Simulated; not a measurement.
# TiB (F-43m) under several functionals

Plane-wave DFT with scalar-relativistic PAW potentials. The same structure was relaxed (cell and atoms, symmetry kept) in separate runs at each level. No spin polarisation.

| level | cutoff (eV) | k mesh | V (Å³/atom) | a (Å) | B0 (GPa) |
| --- | --- | --- | --- | --- | --- |
| LDA | 420 | 16×16×16 | 14.328 | 4.858 | – |
| PBEsol | 420 | 14×14×14 | 14.766 | 4.907 | 108 |
| r2SCAN | 500 | 14×14×14 | 15.193 | 4.953 | 105 |
| PBE | 420 | 14×14×14 | 15.250 | 4.960 | – |

Question: Where does PBE+D3(BJ) (420 eV, k mesh 14×14×14) fall?

Answer: V (Å³/atom) 14.725, a (Å) 4.902. Its volume is between those of LDA and PBEsol. The usual order of volumes, LDA < PBEsol < PBE, holds here (14.328, 14.766, 15.250 Å³/atom). As a rule LDA overbinds; PBEsol, built on the gradient expansion of slowly varying densities, lies between LDA and PBE; PBE's stronger gradient term for exchange weakens bonds. Adding D3 to PBE changes the volume by -3.4 %; the term is attractive, so it pulls cells in. In metals the pairwise form ignores screening by the conduction electrons, so it can pull in too far. r2SCAN lies 0.4 % under PBE in volume. B0 goes from 107.9 to 105.2 GPa as the volume grows by 2.9 %; on one curve with B' = 3.6 the volume alone, B ∝ V^(−B'), would give 97.4 GPa, and the rest of the difference is the functional's own stiffness.

Time and hardware: 15 of the runs behind this (inputs of 2 atoms) took 2.5 to 37 s of wall time each (median 7.8 s), on 1 to 2 threads of various AMD EPYC and Arm Neoverse processors (where recorded). Some hosts were shared with other jobs. The program was a development build.
